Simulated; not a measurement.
All numbers below come from DFT PBE, scalar-relativistic, plane waves, PAW. Settings: cutoff 420 eV, Γ-centred meshes spaced at most about 0.3 Å⁻¹, and about 0.25 Å⁻¹ or finer for metals (2π included), Gaussian smearing. No spin polarisation.

Temperature and zero-point effects are left out.

Two relaxed structures of BiTe:

A.

```
CELL_PARAMETERS angstrom
0.00000 3.25119 3.25119
3.25119 0.00000 3.25119
3.25119 3.25119 0.00000
ATOMIC_POSITIONS crystal
Bi 0.00000 0.00000 0.00000
Te 0.50000 0.50000 0.50000
```

B.

```
CELL_PARAMETERS angstrom
2.42492 1.40003 3.30622
-2.42492 1.40003 3.30622
0.00000 -2.80006 3.30622
ATOMIC_POSITIONS crystal
Bi 0.00000 0.00000 0.00000
Te 0.50000 0.50000 0.50000
```

Question: Which form is favoured at zero pressure, and by what margin per atom?

Answer: They are level within the accuracy (3 meV/atom apart, with B the lower in these runs). A has the rock salt type, space group Fm-3m (No. 225), 34.4 Å³/atom and no gap on its mesh; B has space group R-3m (No. 166), 33.7 Å³/atom and no gap. In A, Bi is surrounded by 6 Te at 3.25 Å; Te has 6 Bi at 3.25 Å. In B, Bi has 6 Te at 3.25 Å; Te is surrounded by 6 Bi at 3.25 Å. Origin: A, reached from a cell as deposited in COD, among other starts; B, reached from a Materials Project cell, among other starts. The lowest form computed isn't among them: it has space group P-3m1 (No. 164), 36.3 Å³/atom, is reached from a cell as deposited in COD and lies 126 meV/atom below the best shown.

The k mesh leaves some 4 meV/atom of noise in the energy of each metallic cell. These runs have no spin–orbit coupling, which can matter for Bi and Te. In Fm-3m, R-3m an odd number of electrons in the primitive cell allows no gap without spin; a larger cell or a magnetic state could open one. Some candidate types were left out of the draw beforehand, so a known form may be missing.
